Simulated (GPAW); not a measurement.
Runs of GPAW 26.7.0 on HfB2. Symmetry: P6/mmm, No. 191, hexagonal system. The conventional cell has a = 3.140 Å, b = 3.140 Å, c = 3.480 Å, α = 90.00°, β = 90.00°, γ = 120.00°. Around Hf (site symmetry 6/mmm) lie 12 B at 2.51 Å. Around B (site symmetry -6m2) lie 3 B at 1.81 Å. 

| task | level | potentials or basis | cell | k mesh | optimizer | fmax | max steps | gap on the mesh (eV) | pressure (GPa) | V0 of scaled cells (Å³/atom) | relaxed volume (Å³/atom) | B0 (GPa) |
| --- | --- | --- | --- | --- | --- | --- | --- | --- | --- | --- | --- | --- |
| relaxation of cell and atoms | PBEsol+D3(BJ) | PAW data sets generated in the run's folder for this functional, pw | relaxed | 7 × 7 × 6 | BFGS | 0.02 eV/Å | 60 | none | -0.1 | - | 9.56 | - |
| relaxation of cell and atoms | PBEsol | PAW data sets generated in the run's folder for this functional, pw | relaxed | 7 × 7 × 6 | BFGS | 0.02 eV/Å | 60 | none | 0.0 | - | 9.77 | - |
| equation of state | PBEsol | PAW data sets generated in the run's folder for this functional, pw | as given | 8 × 8 × 6 | - | - | - | - | - | 9.78 | - | 265 |
| relaxation of cell and atoms | r2SCAN | GPAW PAW data sets (gpaw-data 1.2.1), pw | relaxed | 7 × 7 × 6 | BFGS | 0.01 eV/Å | 60 | none | 0.0 | - | (a) | - |
| equation of state | LDA | the program's PAW data sets (release 1.2.1) made for this functional, pw | as given | 8 × 8 × 6 | - | - | - | - | - | (b) | - | 278 |
| relaxation of cell and atoms | PBEsol+D3 | PAW data sets generated in the run's folder for this functional, pw | relaxed | 7 × 7 × 6 | BFGS | 0.02 eV/Å | 60 | none | -0.1 | - | 9.66 | - |
| relaxation of cell and atoms | PBEsol+D4 | PAW data sets generated in the run's folder for this functional, pw | relaxed | 7 × 7 × 6 | BFGS | 0.02 eV/Å | 60 | none | -0.1 | - | 9.65 | - |
| relaxation of cell and atoms | PBEsol+D3(BJ)+ATM | PAW data sets generated in the run's folder for this functional, pw | relaxed | 7 × 7 × 6 | BFGS | 0.02 eV/Å | 60 | none | -0.2 | - | 9.60 | - |

Alike in all rows: no spin polarisation; cutoff (eV) 800; smearing fermi-dirac 0.05 eV.

Task: Estimate the missing entries.

Result: (a) 9.92; (b) 9.55.

Caveats: the real-space grid changes only in steps as the cell moves (some runs); pairwise dispersion overbinds metals, which lowers pressure and volume (some runs); the cell was scaled at fixed shape and fractional positions, which overstates the stiffness of a crystal with free parameters, most of all of layers and chains (some runs); the PAW data sets were made with another functional, which shifts forces and pressure a little (some runs).

A k mesh can miss the band edges, and the runs leave out spin-orbit coupling on Hf.

A gap of «none» marks a metal or a gap under the smearing width.

Runs at the PBE level aren't shown here.

Cost: 8 timed runs behind this (inputs of 3 atoms) took 60 s to 3.5 min of wall time each (median 1.8 min), on one thread of Arm Neoverse V2 or Intel Xeon 6975P-C (Granite Rapids). Of these: PBEsol cell relaxation, 60 s; PBEsol+D3 cell relaxation, 72 s; PBEsol+D3(BJ) cell relaxation, 83 s; PBEsol equation of state, 2.3 min; PBEsol+D4 cell relaxation, 2.4 min; r2SCAN cell relaxation, 3.5 min. Each time covers all that its run computed. The hosts were shared with other jobs.
